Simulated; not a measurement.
Crystal: TaRu.

```xyz
2
Lattice="3.0530 0.0000 0.0000 0.0000 3.0530 0.0000 0.0000 0.0000 3.3890" Properties=species:S:1:pos:R:3 pbc="T T T"
Ta    1.5265    1.5265    1.6945
Ru    0.0000    0.0000    0.0000
```

Base run:

| Quantity | Value |
| --- | --- |
| Program | unnamed code |
| Functional | r2SCAN |
| Potentials or basis | all-electron LAPW, scalar-relativistic |
| Cutoff | 275 eV (chosen from the basis error) |
| Basis error allowed | 0.001 eV/atom |
| k mesh | 9 × 9 × 8 |
| Occupations | fermi-dirac, width 0.05 eV |
| Spin | no spin polarisation |

Its results: pressure -1.1 GPa.

Q: The run is repeated on the same cell with these changes: functional from r2SCAN to LDA. What comes out?

A: Pressure -10.4 GPa.

Of two timed runs behind this (inputs of 2 atoms), the shorter needed 49 s of wall time and the longer 54 s, on one thread of Arm Neoverse V1. The hosts were shared with other jobs. The program was a development build.
